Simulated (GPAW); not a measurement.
# NiPt (P4/mmm) in GPAW: single point with PBE

Aim: the single point of NiPt with PBE.

Everything below comes from runs of GPAW 26.7.0. Logs are shortened: lines on timing, memory, paths and dates and some standing lists are left out, and cuts for length are marked. The log counts tension as positive stress, the text compression.

## 1. Starting point

It takes space group P4/mmm (No. 123, tetragonal). Conventional cell: a = 2.710 Å, b = 2.710 Å, c = 3.578 Å, α = 90.00°, β = 90.00°, γ = 90.00°. Around Pt (site symmetry 4/mmm) lie 8 Ni at 2.62 Å and 4 Pt at 2.71 Å. Around Ni (site symmetry 4/mmm) lie 8 Pt at 2.62 Å and 4 Ni at 2.71 Å.

The cell comes from a database or a generator and needn't be the stable form of this composition.

## 2. Single point, PBE, collinear spin, ferromagnetic start

The input, run.py:

```python
from ase import Atoms
from ase.dft.bandgap import bandgap
from ase.io import write
from ase.units import GPa
from gpaw import GPAW, PW

atoms = Atoms(['Pt', 'Ni'],
              cell=[[2.7099397941, 0.0, 0.0],
                    [0.0, 2.7099397941, 0.0],
                    [0.0, 0.0, 3.57832]],
              scaled_positions=[[0.0, 0.0, 0.0],
                                [0.5, 0.5, 0.5]],
              pbc=True)
atoms.set_initial_magnetic_moments([0.0, 2.5])

calc = GPAW(mode=PW(600),
            xc='PBE',
            kpts={'size': (10, 10, 8), 'gamma': True},
            occupations={'name': 'fermi-dirac', 'width': 0.05},
            nbands=29,
            convergence={'density': 1e-05, 'energy': 1e-05},
            maxiter=150,
            txt='gpaw.txt')
atoms.calc = calc
energy = atoms.get_potential_energy()
forces = atoms.get_forces()
stress = atoms.get_stress()
calc.write('gs.gpw')
write('result.traj', atoms)
print(f'Energy: {energy:.6f} eV')
print('Forces (eV/A):')
print(forces.round(4))
print('Stress (GPa):', (stress / GPa).round(3))
print('Moments:', calc.get_magnetic_moments().round(3))
print('Fermi level:', round(calc.get_fermi_level(), 4), 'eV')
print(f'Gap: {bandgap(calc)[0]:.4f} eV, direct: {bandgap(calc, direct=True)[0]:.4f} eV')
```

Potentials or basis: GPAW PAW data sets (gpaw-data 1.2.1), pw.

Command:

```bash
OMP_NUM_THREADS=1 python run.py
```

gpaw.txt:

```text
__  _  _
 | _ |_)|_||  |
 |__||  | ||/\| - 26.7.0

Input parameters:
  mode=PW(ecut=600.0),
  convergence={'density': 1e-05, 'energy': 1e-05},
  kpts=MonkhorstPack(size=(10, 10, 8), gamma=True),
  maxiter=150,
  nbands=29,
  occupations=Occupations(name='fermi-dirac', width=0.05),
  xc=XC(name='PBE')

Diagonalizing LCAO Hamiltonian
Converting LCAO to pw mode
   .------.
  /|      |
 * |      |
 | | Ni   |
 | .------.
 |/      /
 Pt-----*

Atoms  # Å, Bohr magnetons
|   | symbol |        x |        y |        z |    initial magnetic moments |
|---|--------|----------|----------|----------|-----------------------------|
| 0 |     Pt | 0.000000 | 0.000000 | 0.000000 | ( 0.0000,  0.0000,  0.0000) |
| 1 |     Ni | 1.354970 | 1.354970 | 1.789160 | ( 0.0000,  0.0000,  2.5000) |

Unit cell  # Å
| periodic |        x |        y |        z |  lengths |    angles |
|----------|----------|----------|----------|----------|-----------|
|      yes | 2.709940 | 0.000000 | 0.000000 | 2.709940 | 90.000000 |
|      yes | 0.000000 | 2.709940 | 0.000000 | 2.709940 | 90.000000 |
|      yes | 0.000000 | 0.000000 | 3.578320 | 3.578320 | 90.000000 |

Number of symmetries: 16
Symmetry operations  # r_c * U_cc + t_c -> r_c
|    | kind |            matrix            |
|----|------|------------------------------|
|  0 |  E   |  1, 0, 0,  0, 1, 0,  0, 0, 1 |
|  1 |  σ   |  1, 0, 0,  0, 1, 0,  0, 0,-1 |
|  2 |  σ   |  1, 0, 0,  0,-1, 0,  0, 0, 1 |
|  3 |  C2  |  1, 0, 0,  0,-1, 0,  0, 0,-1 |
|  4 |  σ   |  0, 1, 0,  1, 0, 0,  0, 0, 1 |
|  5 |  C2  |  0, 1, 0,  1, 0, 0,  0, 0,-1 |
|  6 |  C4  |  0, 1, 0, -1, 0, 0,  0, 0, 1 |
|  7 |  S4  |  0, 1, 0, -1, 0, 0,  0, 0,-1 |
|  8 |  C4  |  0,-1, 0,  1, 0, 0,  0, 0, 1 |
|  9 |  S4  |  0,-1, 0,  1, 0, 0,  0, 0,-1 |
| 10 |  σ   |  0,-1, 0, -1, 0, 0,  0, 0, 1 |
| 11 |  C2  |  0,-1, 0, -1, 0, 0,  0, 0,-1 |
| 12 |  σ   | -1, 0, 0,  0, 1, 0,  0, 0, 1 |
| 13 |  C2  | -1, 0, 0,  0, 1, 0,  0, 0,-1 |
| 14 |  C2  | -1, 0, 0,  0,-1, 0,  0, 0, 1 |
| 15 |  i   | -1, 0, 0,  0,-1, 0,  0, 0,-1 |

BZ-sampling:
  Number of BZ points: 800
  Number of IBZ points: 105

  Monkhorst-Pack size: [10, 10, 8]
  Monkhorst-Pack shift: [0.05, 0.05, 0.0625]

K-points  # in reciprocal-cell coordinates
|     |                                coordinates |     weight |
|-----|--------------------------------------------|------------|
|   0 | (  0.00000000,   0.00000000,   0.00000000) | 0.00125000 |
|   1 | (  0.00000000,   0.00000000,   0.12500000) | 0.00250000 |
|   2 | (  0.00000000,   0.00000000,   0.25000000) | 0.00250000 |
|   3 | (  0.00000000,   0.00000000,   0.37500000) | 0.00250000 |
|   4 | (  0.00000000,   0.00000000,   0.50000000) | 0.00125000 |
|   5 | (  0.10000000,   0.00000000,   0.00000000) | 0.00500000 |
|   6 | (  0.10000000,   0.00000000,   0.12500000) | 0.01000000 |
|   7 | (  0.10000000,   0.00000000,   0.25000000) | 0.01000000 |
|   8 | (  0.10000000,   0.00000000,   0.37500000) | 0.01000000 |
[... 75 lines left out ...]

    Using partial waves for Ni as LCAO basis

Reference energy: -541743.361215  # eV

eigensolver:
  PPCG
  Converge bands: occupied
  niter=2

density mixing:
  MSR1-Mixer
  Pratt-step length: 0.05
  Maximum mixing coefficient: 0.75
  Old densities: 10
  SVD Regularization: 0.005
  Good broyden scale: 1.0
  Trust region scale: 1.0
  Backstep threshold: 4.0
  History deletion threshold: 6.0
  Fourier metric: weight=20.0, sigma=0.015

occupation numbers:
  Fermi-Dirac:
    width: 0.0500  # eV

poisson solver:
  ecut: 4800.0  # eV

xc functional:
  name: PBE with 2 nearest neighbor stencil

convergence criteria:
- Maximum integral of absolute [dens]ity change: 1e-05 electrons / valence electron
- Maximum [total energy] change in last 3 cyles: 1e-05 eV / valence electron
- Maximum integral of absolute [eigenst]ate change: 4e-08 eV^2 / valence electron
maximum number of iterations: 150

SCF iterations
|iter     | |      energy | eigst |  dens |  magmom |
|---------|-|-------------|-------|-------|---------|
|iter:   1| |  -23.503931 | +0.07 |       |  +2.4672|
|iter:   2| |  -17.844167 | -2.20 | -0.68 |  +2.3570|
|iter:   3| |  -16.985479 | -1.41 | -0.76 |  +1.7599|
|iter:   4| |  -13.836257 | -1.81 | -0.92 |  +1.7530|
|iter:   5| |  -13.818171 | -2.97 | -1.26 |  +1.5067|
|iter:   6| |  -13.860289 | -3.06 | -1.63 |  +1.2222|
|iter:   7| |  -13.862433 | -4.44 | -2.39 |  +1.1384|
|iter:   8| |  -13.862031 | -5.00 | -2.50 |  +1.1212|
|iter:   9| |  -13.862030 | -6.00 | -3.06 |  +1.1127|
|iter:  10| |  -13.862038c| -6.44 | -3.37 |  +1.1121|
|iter:  11| |  -13.862029c| -7.02 | -3.76 |  +1.1109|
|iter:  12| |  -13.862027c| -7.93c| -4.21 |  +1.1103|
|iter:  13| |  -13.862028c| -8.01c| -4.90 |  +1.1101|
|iter:  14| |  -13.862028c| -8.42c| -5.25c|  +1.1101|

Converged in 14 steps
Energy contributions relative to reference atoms: (reference = -541743.361215)

Energy contributions:
  Kinetic:           3.210141
  Coulomb:          -3.024173
  Zero:             -0.430726
  External:          0.000000
  Xc:              -13.605426
  Entropy:          -0.023689
  Spinorbit:         0.000000
  ----------------------------
  Free energy:     -13.873872
  Extrapolated:    -13.862028

dipole moment: (-9.307211, -9.307211, -12.289639)  # |e|*Ang

Total magnetic moment: (0.000000, 0.000000, 1.110121)

Local magnetic moments
|        x |        y |        z |
|----------|----------|----------|
| 0.000000 | 0.000000 | 0.375848 |  # Pt   0
| 0.000000 | 0.000000 | 0.781281 |  # Ni   1

Fermi level: 10.458
Eigenvalues  # (at kpt = [0.000, 0.000, 0.000])
| band index |      eig [eV] | occ [0-1] |      eig [eV] | occ [0-1] |
|------------|---------------|-----------|---------------|-----------|
|          0 |       -53.600 |     1.000 |       -52.636 |     1.000 |
|        ... |               |           |               |           |
|          8 |         4.409 |     1.000 |         4.623 |     1.000 |
|          9 |         7.304 |     1.000 |         7.850 |     1.000 |
|         10 |         7.304 |     1.000 |         7.850 |     1.000 |
|         11 |         8.152 |     1.000 |         8.786 |     1.000 |
|         12 |         8.732 |     1.000 |         9.284 |     1.000 |
|         13 |         9.310 |     1.000 |         9.829 |     1.000 |
|         14 |        10.198 |     0.994 |        10.704 |     0.007 |
|         15 |        10.324 |     0.935 |        11.082 |     0.000 |
|         16 |        10.324 |     0.935 |        11.082 |     0.000 |
|         17 |        13.444 |     0.000 |        13.454 |     0.000 |
|         18 |        21.292 |     0.000 |        21.488 |     0.000 |
|         19 |        22.169 |     0.000 |        22.210 |     0.000 |
|         20 |        22.169 |     0.000 |        22.210 |     0.000 |
|         21 |        28.901 |     0.000 |        28.831 |     0.000 |
|         22 |        29.458 |     0.000 |        29.594 |     0.000 |
|        ... |               |           |               |           |
|         28 |        40.626 |     0.000 |        40.791 |     0.000 |

No gap
No difference between direct/indirect transitions

Forces  # eV/Ang
|        x |        y |       z |
|----------|----------|---------|
| -0.00000 | -0.00000 | 0.00000 |  # Pt   0
|  0.00000 |  0.00000 | 0.00000 |  # Ni   1

Stress tensor  # eV/Ang^3
|         x |         y |         z |
|-----------|-----------|-----------|
| -0.034182 |  0.000000 |  0.000000 |
|  0.000000 | -0.034182 |  0.000000 |
|  0.000000 |  0.000000 | -0.037326 |

# Writing to gs.gpw (mode='')
```

stdout:

```text
Energy: -13.862028 eV
Forces (eV/A):
[[-0. -0.  0.]
 [ 0.  0.  0.]]
Stress (GPa): [-5.477 -5.477 -5.98   0.     0.     0.   ]
Moments: [0.376 0.781]
Fermi level: 10.4576 eV
Gap: 0.0000 eV, direct: 0.0000 eV
```

Run time: 2 min. Hardware: 1 thread of Arm Neoverse V1, shared host; peak memory 0.24 GiB.

What came out:

| Quantity | Value |
| --- | --- |
| Free energy | -13.8739 eV |
| Pressure | 5.6 GPa |
| Band gap on the k mesh | none (metal or under the smearing width) |
| Net moment | 1.11 μB per cell |
| Site moments | Pt +0.38; Ni +0.78 μB |

Levels at points of the mesh, in eV from the Fermi level:
Spin up:
| k point | band 15 | band 16 | band 17 | band 18 | band 19 | band 20 |
| --- | --- | --- | --- | --- | --- | --- |
| (0.00, 0.00, 0.00) | -0.26 | -0.13 | -0.13 | 2.99 | 10.83 | 11.71 |
| (0.00, 0.00, 0.50) | -1.89 | -1.75 | -1.28 | -0.76 | 15.95 | 16.57 |
| (0.50, 0.00, 0.00) | -1.73 | -1.52 | 0.26 | 2.22 | 11.06 | 11.47 |
| (0.50, 0.00, 0.50) | -0.47 | -0.33 | -0.20 | -0.11 | 5.18 | 6.91 |
| (0.50, 0.50, 0.00) | -0.14 | 0.67 | 1.55 | 1.55 | 7.99 | 9.69 |
| (0.50, 0.50, 0.50) | -0.78 | 0.68 | 7.17 | 7.26 | 7.26 | 8.64 |
Spin down:
```tsv
k point	band 12	band 13	band 14	band 15	band 16	band 17	band 18	band 19	band 20	band 21
(0.00, 0.00, 0.00)	-1.67	-1.17	-0.63	0.25	0.62	0.62	3.00	11.03	11.75	11.75
(0.00, 0.00, 0.50)	-1.87	-1.87	-1.23	-0.92	-0.92	-0.51	-0.47	16.07	16.60	16.99
(0.50, 0.00, 0.00)	-2.07	-1.98	-1.23	-1.11	-0.74	0.86	2.46	11.20	11.72	13.99
(0.50, 0.00, 0.50)	-1.61	-0.49	-0.33	-0.10	0.32	0.36	0.49	5.57	7.16	17.05
(0.50, 0.50, 0.00)	0.01	0.36	0.71	0.71	0.99	1.55	1.55	8.26	9.91	11.40
(0.50, 0.50, 0.50)	-2.17	-1.19	-0.90	0.01	1.00	7.35	7.53	7.53	8.89	9.09
```

Caveat: the stock nickel data set gives pressures a few GPa off other programs. The run has no spin-orbit coupling, so splittings on Pt are missing.
